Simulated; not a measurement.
# RbLiSO4: a run for the field gradients

```yaml
crystal:
  lattice:
    - [5.288, 0.0, 0.0]
    - [0.0, 8.731, 0.0]
    - [-5.2736979053, 0.0, 9.1049887672]
  atoms:
    - { symbol: Rb, position: [0.487, 0.5043, 0.2225] }
    - { symbol: Rb, position: [0.513, 0.0043, 0.2775] }
    - { symbol: Rb, position: [0.513, 0.4957, 0.7775] }
    - { symbol: Rb, position: [0.487, 0.9957, 0.7225] }
    - { symbol: Li, position: [0.1669, 0.3242, 0.4103] }
    - { symbol: Li, position: [0.8331, 0.8242, 0.0897] }
    - { symbol: Li, position: [0.8331, 0.6758, 0.5897] }
    - { symbol: Li, position: [0.1669, 0.1758, 0.9103] }
    - { symbol: S, position: [0.8312, 0.2064, 0.0778] }
    - { symbol: S, position: [0.1688, 0.7064, 0.4222] }
    - { symbol: S, position: [0.1688, 0.7936, 0.9222] }
    - { symbol: S, position: [0.8312, 0.2936, 0.5778] }
    - { symbol: O, position: [0.8758, 0.2477, 0.9552] }
    - { symbol: O, position: [0.1242, 0.7477, 0.5448] }
    - { symbol: O, position: [0.1242, 0.7523, 0.0448] }
    - { symbol: O, position: [0.8758, 0.2523, 0.4552] }
    - { symbol: O, position: [0.5447, 0.2655, 0.0482] }
    - { symbol: O, position: [0.4553, 0.7655, 0.4518] }
    - { symbol: O, position: [0.4553, 0.7345, 0.9518] }
    - { symbol: O, position: [0.5447, 0.2345, 0.5482] }
    - { symbol: O, position: [0.8376, 0.0408, 0.0932] }
    - { symbol: O, position: [0.1624, 0.5408, 0.4068] }
    - { symbol: O, position: [0.1624, 0.9592, 0.9068] }
    - { symbol: O, position: [0.8376, 0.4592, 0.5932] }
    - { symbol: O, position: [0.0641, 0.2739, 0.2132] }
    - { symbol: O, position: [0.9359, 0.7739, 0.2868] }
    - { symbol: O, position: [0.9359, 0.7261, 0.7868] }
    - { symbol: O, position: [0.0641, 0.2261, 0.7132] }
kpoints:
  mp_grid: { grid: [5, 3, 3] }
scf:
  occupations: { method: fermi_dirac, width: 0.02 }
  max_iter: 60
hamiltonian:
  xc: pbe
  pseudopotentials: { kind: paw }
output:
  forces: true
  stress: true
  populations: true
  efg:
    quadrupole_moments_barn: { Rb: 0.1335, Li: -0.0401, S: -0.0694, O: -0.02558 }
    contact_densities: true
basis:
  ecutwfc: "20 eV"
```

```sh
dft run input.yaml --threads 1 --pin off --max-ram 3072MiB --backend cpu --events-out ev --progress --plain --runs-dir out
```

Task: What happens when this input is run?

Result: The input was rejected before any iteration. The input holds a cutoff far too low. The program says:

```
Error: inconsistent input (basis.ecutwfc, kpoints): the smallest per-k basis holds n_pw = 79 plane waves (k-point 0, counted from 0 among those solved) but the deck needs at least 85 band(s) per channel, and no run solves more bands than the smallest per-k basis has plane waves; raise basis.ecutwfc until the smallest per-k basis, which caps the automatic band count, holds at least 85 plane waves
```

Against a sound input the change was `basis.ecutwfc`: not typed → 20 eV; `scf.max_iter`: not typed → 60.

With the sound settings the run converges and gives V_zz (10²¹ V/m²) Rb -2.33 (η 0.76), Li 0.039 (η 0.60), S -0.21 (η 0.83), O13 12.47 (η 0.02), O17 12.70 (η 0.01), O21 12.18 (η 0.01), among others; a site carries the number of its first atom in the input. The calculated pressure of 6 GPa (PBE) comes largely from the unrelaxed atoms: it is 1.7 GPa once they are relaxed in the same cell. The largest force is 2.0 eV/Å, so the atoms aren't at the calculated equilibrium and relaxing them would move these values. Without spin–orbit coupling (the program notes it for Rb) the gradients can shift by some per cent, and by up to a factor of two, as the program warns.
